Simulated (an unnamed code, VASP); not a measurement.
# Be36H (interstitial H in hcp Be, hop from a tetrahedral to the next octahedral site) in two plane-wave programs

Wanted: the spread between two codes on one cell, functional and k mesh. The unnamed-code run is a path of several images between two structures; VASP solves one of them, and the two are compared there.

Calculated with the unnamed code; plane waves, with VASP 6.6.1 beside it; PBE.

**1. Starting point**

The cell holds 37 atoms: 36 Be and 1 H. Its edges and angles: a = 6.787 Å, b = 6.787 Å, c = 7.135 Å, α = 90.0°, β = 90.0°, γ = 120.0°. It derives from Be (Be (P6_3/mmc)). Nearest the centre at fractional (0.444, 0.556, 0.438): Be19 at 1.37 Å, H37 at 1.38 Å, Be22 at 1.39 Å, Be6 at 1.41 Å, Be18 at 1.41 Å, Be17 at 2.22 Å, Be23 at 2.63 Å, Be35 at 2.63 Å.

**2. The unnamed code: path of images, PBE**

The unnamed code runs on its default PAW (the set named soft_2) files.

With cell and atoms fixed, the geometry can't cause a difference; cores, projectors, grids and the points listed under the comparison can.

input.yaml

```yaml
crystal:
  lattice:
    - [6.78671482, 0.0, 0.0]
    - [-3.39335741, 5.87746745, 0.0]
    - [0.0, 0.0, 7.13460919]
  atoms:
    - { symbol: Be, position: [0.112175751, 0.22259481, 0.126152046] }
    - { symbol: Be, position: [0.221539237, 0.10974514, 0.376424952] }
    - { symbol: Be, position: [0.110973747, 0.221462854, 0.626573371] }
    - { symbol: Be, position: [0.22206382, 0.110794306, 0.876503266] }
    - { symbol: Be, position: [0.112175751, 0.556247607, 0.126152046] }
    - { symbol: Be, position: [0.198090817, 0.432378742, 0.374697634] }
    - { symbol: Be, position: [0.110973747, 0.55617756, 0.626573371] }
    - { symbol: Be, position: [0.222351635, 0.444509151, 0.875310128] }
    - { symbol: Be, position: [0.111111111, 0.888888889, 0.127339484] }
    - { symbol: Be, position: [0.221539237, 0.778460763, 0.376424952] }
    - { symbol: Be, position: [0.111111111, 0.888888889, 0.625818231] }
    - { symbol: Be, position: [0.22206382, 0.77793618, 0.876503266] }
    - { symbol: Be, position: [0.443752393, 0.22259481, 0.126152046] }
    - { symbol: Be, position: [0.552439179, 0.109552923, 0.376692646] }
    - { symbol: Be, position: [0.44382244, 0.221462854, 0.626573371] }
    - { symbol: Be, position: [0.556653423, 0.111660045, 0.876434969] }
    - { symbol: Be, position: [0.444444444, 0.555555556, 0.120994554] }
    - { symbol: Be, position: [0.567621258, 0.432378742, 0.374697634] }
    - { symbol: Be, position: [0.444444444, 0.555555556, 0.625872924] }
    - { symbol: Be, position: [0.555490849, 0.444509151, 0.875310128] }
    - { symbol: Be, position: [0.443752393, 0.887824249, 0.126152046] }
    - { symbol: Be, position: [0.567621258, 0.801909183, 0.374697634] }
    - { symbol: Be, position: [0.44382244, 0.889026253, 0.626573371] }
    - { symbol: Be, position: [0.555490849, 0.777648365, 0.875310128] }
    - { symbol: Be, position: [0.777777778, 0.222222222, 0.129761424] }
    - { symbol: Be, position: [0.890447077, 0.109552923, 0.376692646] }
    - { symbol: Be, position: [0.777777778, 0.222222222, 0.623969459] }
    - { symbol: Be, position: [0.888339955, 0.111660045, 0.876434969] }
    - { symbol: Be, position: [0.77740519, 0.556247607, 0.126152046] }
    - { symbol: Be, position: [0.890447077, 0.447560821, 0.376692646] }
    - { symbol: Be, position: [0.778537146, 0.55617756, 0.626573371] }
    - { symbol: Be, position: [0.888339955, 0.443346577, 0.876434969] }
    - { symbol: Be, position: [0.77740519, 0.887824249, 0.126152046] }
    - { symbol: Be, position: [0.89025486, 0.778460763, 0.376424952] }
    - { symbol: Be, position: [0.778537146, 0.889026253, 0.626573371] }
    - { symbol: Be, position: [0.889205694, 0.77793618, 0.876503266] }
    - { symbol: H, position: [0.444444444, 0.555555556, 0.399200631] }
basis:
  ecutwfc: 420
  xc_grid: 2
hamiltonian:
  xc: pbe
kpoints:
  mp_grid: { grid: [5, 5, 4] }
scf:
  occupations: { method: fermi_dirac, width: 0.05 }
  max_iter: 120
output:
  forces: true
neb:
  images: 3
  f_tol: 0.04
  climbing: true
  initial_path: idpp
  max_iterations: 45
  order_check: false
  final_atoms:
    - { symbol: Be, position: [0.111269033, 0.222492235, 0.126148819] }
    - { symbol: Be, position: [0.218377022, 0.103402761, 0.373340296] }
    - { symbol: Be, position: [0.103281376, 0.218498407, 0.629035043] }
    - { symbol: Be, position: [0.222370851, 0.111390417, 0.87622652] }
    - { symbol: Be, position: [0.110683969, 0.556382753, 0.124356078] }
    - { symbol: Be, position: [0.218377022, 0.4486897, 0.373340296] }
    - { symbol: Be, position: [0.110107413, 0.556959309, 0.626716283] }
    - { symbol: Be, position: [0.222370851, 0.444695871, 0.87622652] }
    - { symbol: Be, position: [0.110683969, 0.888016653, 0.124356078] }
    - { symbol: Be, position: [0.221942662, 0.77782905, 0.376368122] }
    - { symbol: Be, position: [0.110107413, 0.886863542, 0.626716283] }
    - { symbol: Be, position: [0.222777976, 0.778246707, 0.875609842] }
    - { symbol: Be, position: [0.444574487, 0.222492235, 0.126148819] }
    - { symbol: Be, position: [0.556837924, 0.110228798, 0.375659056] }
    - { symbol: Be, position: [0.448568315, 0.218498407, 0.629035043] }
    - { symbol: Be, position: [0.556261369, 0.110805353, 0.878019261] }
    - { symbol: Be, position: [0.444574487, 0.555797689, 0.126148819] }
    - { symbol: Be, position: [0.563663961, 0.4486897, 0.373340296] }
    - { symbol: Be, position: [0.448568315, 0.563785346, 0.629035043] }
    - { symbol: Be, position: [0.555676305, 0.444695871, 0.87622652] }
    - { symbol: Be, position: [0.444167362, 0.8889414, 0.126765497] }
    - { symbol: Be, position: [0.556837924, 0.780324564, 0.375659056] }
    - { symbol: Be, position: [0.445002676, 0.889359057, 0.626007217] }
    - { symbol: Be, position: [0.556261369, 0.779171453, 0.878019261] }
    - { symbol: Be, position: [0.778125322, 0.22289936, 0.126765497] }
    - { symbol: Be, position: [0.886742158, 0.110228798, 0.375659056] }
    - { symbol: Be, position: [0.777707665, 0.222064046, 0.626007217] }
    - { symbol: Be, position: [0.887895269, 0.110805353, 0.878019261] }
    - { symbol: Be, position: [0.779050069, 0.556382753, 0.124356078] }
    - { symbol: Be, position: [0.889237672, 0.44512406, 0.376368122] }
    - { symbol: Be, position: [0.78020318, 0.556959309, 0.626716283] }
    - { symbol: Be, position: [0.888820015, 0.444288746, 0.875609842] }
    - { symbol: Be, position: [0.778125322, 0.8889414, 0.126765497] }
    - { symbol: Be, position: [0.889237672, 0.77782905, 0.376368122] }
    - { symbol: Be, position: [0.777707665, 0.889359057, 0.626007217] }
    - { symbol: Be, position: [0.888820015, 0.778246707, 0.875609842] }
    - { symbol: H, position: [0.333472669, 0.333594053, 0.50118767] }
```

Run with:

```console
$ dft run input.yaml --threads 4 --pin off --max-ram 7536MiB --backend cpu --events-out ev --progress --plain --runs-dir out
```

Numbers of over 12 decimals in the logs are rounded to 6 here.

Output:

```text
Warning: neb: disabling space-group detection — the band's intermediate images generally break the endpoint symmetry, so no spatial operation reduces the k-mesh or symmetrises the density, except that a semilocal band can use its path's symmetry ahead of convergence; time reversal is kept, so that k and −k are solved as one point where they differ and the mesh holds both, and exact exchange and, on two spinor compone [...]
Engine: dft, aarch64-unknown-linux-gnu
Pseudopotentials: kind: paw
Pseudopotential: Be, paw, valence charge 2, recommended cutoff 420 eV (normal), Be.paw
Pseudopotential: H, paw, valence charge 1, recommended cutoff 420 eV (normal), H.paw
Functional definition: PBE
  parameter kappa = 0.804
  parameter beta = 0.066725
  exchange = pbe_x(kappa = kappa, mu = beta*pi^2/3)
  correlation = pbe_c(beta = beta)
parallel-image band execution: 3 concurrent image workers
NEB image 0
Crystal: 37 atoms, lattice volume = 284.590 Å³
Basis set: ecut = 420 eV, 5591 PW (Γ), exchange–correlation on 96×96×96 points (8 copies of the dense FFT grid, shifted against one another)
Bands: 74, of which v1, the nominal top of the filled ones, is band 37 counted from 1 (36 counted from 0)
Symmetry: 1 space group operations
k-points: 51 of 100 (time reversal used)
Non-local potential: Be, projectors of the file, l = 0: 2, l = 1: 2, l = 2: 1
Non-local potential: H, projectors of the file, l = 0: 2, l = 1: 1
PAW form: soft (Blöchl's): semilocal exchange-correlation on the pseudo side does not see the compensation charge
PAW one-centre angular grid: Be, 110 points (default); XC on 64 Gauss nodes
PAW one-centre angular grid: H, 110 points (default); XC on 64 Gauss nodes
Initial density: superposition of atomic densities (neutral atoms: chi_scale 0, normalization atom), corrected by the library's trained network
Initial wavefunctions: pseudopotential atomic-orbital guess
Functional: x = pbe(κ = 0.804, μ = 0.219515), c = pbe(β = 0.066725)
SCF iter   1: F=—  HF=-3353.607683 eV  |F-HF|=—  |Δ(HF+E_count)|=         —  Δρ=2.46e-3  dr2=4.26e-2  ethr=1.77e-3  ⟨swp⟩=7.1  Hψ=21729  notcnv=0  defer=702
preconditioner: auto → Kerker (q_TF=auto, 2.175 Å⁻¹)  [metal: Δε(μ)=0.014 eV  Ē_g=9.615 eV  σ=0.050 eV  W_gap=0.07  n_scr=58 (ndim 8)  ℏωp=18.8 eV  f_vac=0.000  D(μ)=3.17/eV (n_scr^D=20)]
SCF iter   2: F=—  HF=-3353.602668 eV  |F-HF|=—  |Δ(HF+E_count)|=   5.01e-3  Δρ=1.47e-3  dr2=1.45e-2  ethr=5.84e-5  ⟨swp⟩=1.3  Hψ=4582  notcnv=0  defer=885
SCF iter   3: F=—  HF=-3353.598765 eV  |F-HF|=—  |Δ(HF+E_count)|=   3.90e-3  Δρ=1.26e-4  dr2=3.63e-5  ethr=1.99e-5  ⟨swp⟩=2.4  Hψ=3924  notcnv=0  defer=885
SCF iter   4: F=—  HF=-3353.599862 eV  |F-HF|=—  |Δ(HF+E_count)|=   1.10e-3  Δρ=2.00e-5  dr2=1.13e-6  ethr=4.97e-8  ⟨swp⟩=2.8  Hψ=4534  notcnv=0  defer=887
iter 5 did not close the SCF: its close was put off for the readings that it lacked (scf_convergence_deferred on its scf_iter line)
SCF iter   5: F=-3353.599862 eV  HF=-3353.599862 eV  |F-HF|=2.18e-8  |Δ(HF+E_count)|=   2.24e-7  Δρ=3.03e-6  dr2=3.59e-8  ethr=1.55e-9  ⟨swp⟩=2.0  Hψ=4231  notcnv=0  defer=887
SCF iter   6: F=-3353.599862 eV  HF=-3353.599862 eV  |F-HF|=3.81e-10  |Δ(HF+E_count)|=   1.15e-8  Δρ=3.46e-7  dr2=5.73e-10  ethr=4.92e-11  ⟨swp⟩=1.1  Hψ=8494  notcnv=0
SCF 1 converged in 6 iterations: F = -3353.599862 eV  dr2 = 5.73e-10
  greatest PAW one-centre occupation: 0.387 electrons in one spin orbital (limit 2), on the H atom at site 36 (counted from 0), in its partial waves of l = 0
NSCF: frozen V_eff on 51 k-points
NEB image 4
SCF iter   1: F=—  HF=-3353.418764 eV  |F-HF|=—  |Δ(HF+E_count)|=         —  Δρ=2.39e-3  dr2=1.81e-2  ethr=1.77e-3  ⟨swp⟩=7.3  Hψ=21654  notcnv=0  defer=576
preconditioner: auto → Kerker (q_TF=auto, 2.175 Å⁻¹)  [metal: Δε(μ)=0.016 eV  Ē_g=9.603 eV  σ=0.050 eV  W_gap=0.08  n_scr=58 (ndim 8)  ℏωp=18.8 eV  f_vac=0.000  D(μ)=4.96/eV (n_scr^D=22)]
SCF iter   2: F=—  HF=-3353.414998 eV  |F-HF|=—  |Δ(HF+E_count)|=   3.77e-3  Δρ=1.42e-3  dr2=6.17e-3  ethr=2.47e-5  ⟨swp⟩=1.4  Hψ=4722  notcnv=0  defer=814
SCF iter   3: F=—  HF=-3353.413477 eV  |F-HF|=—  |Δ(HF+E_count)|=   1.52e-3  Δρ=1.08e-4  dr2=3.16e-5  ethr=8.46e-6  ⟨swp⟩=2.8  Hψ=4266  notcnv=0  defer=814
SCF iter   4: F=—  HF=-3353.414559 eV  |F-HF|=—  |Δ(HF+E_count)|=   1.08e-3  Δρ=1.16e-5  dr2=3.57e-7  ethr=4.33e-8  ⟨swp⟩=2.0  Hψ=4377  notcnv=0  defer=814
[...]
atom   2  Be    -0.00048749     0.00166280    -0.00005441
  atom   3  Be    -0.00055807    -0.00010901    -0.00129941
  atom   4  Be    -0.00029478     0.00049981     0.00025655
  atom   5  Be    -0.00070311     0.00009792     0.00102045
  atom   6  Be     0.00172119    -0.00135804    -0.00226701
  atom   7  Be     0.00170755    -0.00041329    -0.00231224
  atom   8  Be    -0.00142403    -0.00025178    -0.00223618
  atom   9  Be     0.00028130    -0.00045806     0.00042751
  atom  10  Be     0.00068077    -0.00039720     0.00063403
  atom  11  Be     0.00034352    -0.00068846     0.00068396
  atom  12  Be     0.00124146    -0.00042151    -0.00051252
  atom  13  Be    -0.00056386    -0.00107702    -0.00055446
  atom  14  Be     0.00063731    -0.00057630    -0.00047937
  atom  15  Be    -0.00190944     0.00034420    -0.00137721
  atom  16  Be    -0.00028603    -0.00064772     0.00062860
  atom  17  Be     0.00050571     0.00164630     0.00033760
  atom  18  Be    -0.00223805    -0.00315881    -0.00452341
  atom  19  Be    -0.00101819     0.00519878     0.01351604
  atom  20  Be     0.00014709    -0.00014257     0.00128384
  atom  21  Be     0.00101729    -0.00031266    -0.00000725
  atom  22  Be    -0.00065863    -0.00302514     0.00101924
  atom  23  Be     0.00034388    -0.00060865    -0.00093623
  atom  24  Be    -0.00015920     0.00196728     0.00197771
  atom  25  Be    -0.00002385     0.00044890     0.00051992
[...]
atom  30  Be     0.00007426     0.00012185     0.00141594
  atom  31  Be     0.00160455     0.00021817     0.00074687
  atom  32  Be     0.00003966     0.00099766     0.00017670
  atom  33  Be    -0.00017189    -0.00035185    -0.00071037
  atom  34  Be     0.00060282     0.00048732    -0.00028310
  atom  35  Be    -0.00006202     0.00163352    -0.00008301
  atom  36  Be    -0.00031019    -0.00097810     0.00011227
  atom  37  H     -0.00208442    -0.00047646    -0.00597274
  max |Σ_I F_I| component: 3.94e-5 eV/Å
--- Band table (eV; the first three rows and the last of 51) ---
  k-point 0: bands = [... 33 lower, 7.7139, 7.7569, 7.8342, 7.8520, 7.8658, 8.2777, 8.4184, 8.5071, ... 33 higher]
  k-point 1: bands = [... 33 lower, 7.0667, 7.1203, 7.1322, 7.1425, 7.1714, 7.2637, 7.2751, 9.4894, ... 33 higher]
  k-point 2: bands = [... 33 lower, 6.8650, 7.0990, 7.1010, 7.1107, 7.1255, 7.1262, 7.1424, 10.4481, ... 33 higher]
  k-point 50: bands = [... 33 lower, 6.7157, 6.8110, 7.9880, 9.0710, 9.3380, 9.7624, 9.9715, 10.0451, ... 33 higher]
this run last wrote the band of iteration 7 to <dir>
--- NEB band (5 images, 7 band iterations, 121 SCF iterations) ---
  forward barrier  = 0.432338 eV
  backward barrier = 0.247035 eV
  lagrangian_above_aufbau_ev (what the smearing adds, to first order; not taken off the barriers): saddle image -0.021420 eV, end points -0.016393 and -0.020755 eV
  climbing image's point = of an order that was not read
  energies are F+E_penalty+E_count in eV, relative to image 0
  image     s (Å)  Δ vs image 0  max|band force component| (eV/Å)
      0    0.0000      0.000000                                 —
      1    0.4153      0.209284                          1.349e-2
  *   2    0.8307      0.432338                          1.323e-2
      3    1.1915      0.304857                          4.697e-3
      4    1.5522      0.185303                                 —
  climbing-image geometry (image 2):
  cell:  # Å, volume = 284.5903 Å³
    - [6.78671482, 0.0, 0.0]
    - [-3.39335741, 5.87746745, 0.0]
    - [0.0, 0.0, 7.13460919]
  atoms:
    - { symbol: Be, position: [0.111455, 0.221892, 0.124966] }
    - { symbol: Be, position: [0.219638, 0.105909, 0.374097] }
    - { symbol: Be, position: [0.105159, 0.217925, 0.627611] }
    - { symbol: Be, position: [0.222667, 0.111979, 0.875506] }
    - { symbol: Be, position: [0.112103, 0.556847, 0.122995] }
    - { symbol: Be, position: [0.201946, 0.440380, 0.368671] }
    - { symbol: Be, position: [0.109837, 0.557479, 0.626930] }
    - { symbol: Be, position: [0.221485, 0.444446, 0.874175] }
    - { symbol: Be, position: [0.110441, 0.887563, 0.126450] }
    - { symbol: Be, position: [0.221590, 0.776507, 0.376075] }
    - { symbol: Be, position: [0.111474, 0.889626, 0.625372] }
    - { symbol: Be, position: [0.222779, 0.779345, 0.876013] }
    - { symbol: Be, position: [0.443787, 0.221898, 0.124964] }
    - { symbol: Be, position: [0.555016, 0.111066, 0.376688] }
    - { symbol: Be, position: [0.446148, 0.217911, 0.627604] }
    - { symbol: Be, position: [0.556107, 0.110819, 0.877093] }
    - { symbol: Be, position: [0.443884, 0.554431, 0.120957] }
    - { symbol: Be, position: [0.571820, 0.440409, 0.368679] }
    - { symbol: Be, position: [0.449575, 0.565795, 0.634750] }
    - { symbol: Be, position: [0.556321, 0.444443, 0.874125] }
    - { symbol: Be, position: [0.444024, 0.888639, 0.127259] }
    - { symbol: Be, position: [0.560610, 0.787871, 0.375055] }
    - { symbol: Be, position: [0.444580, 0.888077, 0.626330] }
    - { symbol: Be, position: [0.557352, 0.781366, 0.880040] }
[...]
- { symbol: Be, position: [0.778076, 0.556832, 0.123017] }
    - { symbol: Be, position: [0.890090, 0.446824, 0.376880] }
    - { symbol: Be, position: [0.780930, 0.557467, 0.626886] }
    - { symbol: Be, position: [0.888578, 0.443833, 0.875209] }
    - { symbol: Be, position: [0.777931, 0.888635, 0.127268] }
    - { symbol: Be, position: [0.888236, 0.776499, 0.376081] }
    - { symbol: Be, position: [0.776815, 0.888045, 0.626319] }
    - { symbol: Be, position: [0.889882, 0.779350, 0.876005] }
    - { symbol: H, position: [0.388789, 0.444169, 0.462302] }
```

Run time: 13 min. Hardware: 4 threads of Arm Neoverse V1, shared host; peak memory 3.4 GiB.

(Continued in part 2 of 2.)

[Lines on the potential files, build, host, timing and source positions are cut from VASP's logs without a mark.]

[Logs are printed without paths, hosts, clocks, repeated set-up lines and the standing remarks that a program may print on its own settings, such as how far it seeks lower states.]

[Hosts, paths, dates, database ids (printed as entryN), source tags and the programs' standing remarks are cut or masked in the printed files.]

[VASP runs that did not converge can be left out without a line of their own.]
